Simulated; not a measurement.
## LiNbO3 and a variant

Base: an entry of the Crystallography Open Database (COD), ions relaxed with PBE at fixed cell.

```xyz
10
Lattice="2.5689 1.4832 4.4996 -2.5689 1.4832 4.4996 0.0000 -2.9663 4.4996" Properties=species:S:1:pos:R:3 pbc="T T T"
Li    0.0000    0.0000   10.1240
Li    0.0000    0.0000    3.3747
Nb    0.0000    0.0000    6.7494
Nb    0.0000    0.0000    0.0000
O    -0.6601    1.4832    7.8742
O    -0.9544   -1.3132    7.8742
O     1.6145   -0.1699    7.8742
O     0.9544    1.3132    5.6245
O     0.6601   -1.4832    5.6245
O    -1.6145    0.1699    5.6245
```

Sites (sets of like atoms) are named by element and the number of their first atom in this list.

All values are calculated (DFT, PBE, plane waves and PAW, scalar-relativistic, 420 eV cutoff, Γ-centred 7×7×7 k-points, Fermi–Dirac smearing 0.02 eV), not measured.

Gradients in 10²¹ V/m²:

| site | atoms | V_zz base | η base | V_zz variant | η variant |
| --- | --- | --- | --- | --- | --- |
| Li | 1, 2 | 0.27 | 0.00 | 0.28 | 0.00 |
| Nb | 3, 4 | 0.22 | 0.00 | 1.01 | 0.00 |
| O | 5, 6, 7, 8, 9, … | 0.78 | 0.65 | 0.70 | 0.85 |

Problem. Which change was made?
A. z compressed by 1 %, ions relaxed
B. z stretched by 3 %, ions relaxed
C. volume scaled by 0.98, ions relaxed
D. volume scaled by 1.06, ions relaxed

Solution. A. The largest change of V_zz is on Nb, from 0.22 to 1.01. In per cent, |V_zz| changes by -10 on O (all sites that start above 0.5). Where |V_zz| stays above 0.1, η moves most on O, from 0.65 to 0.85.

This high-symmetry form of LiNbO3 is unstable when cold, to polar shifts of Li and Nb. The symmetry of the cell holds that distortion back, wholly or in part, and it would change the field gradients, the more the larger the distortion. Without spin–orbit coupling (the program notes it for Nb) the gradients can shift by some per cent, and by up to a factor of two, as the program warns. With these PAW files V_zz is typically within 2 to 3 % of all-electron values, but misses above 10 % occur on Li.
For the base: At this cell the PBE pressure is 9 GPa, so with PBE the cell would grow if it were relaxed.
For the variant: At this changed cell the PBE pressure is 11 GPa.

Run times: 5 timed runs behind this (inputs of 10 atoms) took 8.9 to 13 s of wall time each (median 10 s), on 4 threads of Arm Neoverse V1. Launch command: `dft run input.yaml --threads 4 --pin off --max-ram 8192MiB --backend cpu --events-out ev --progress --plain --runs-dir out`. The hosts were shared, so the times are rough. The program was a development build.
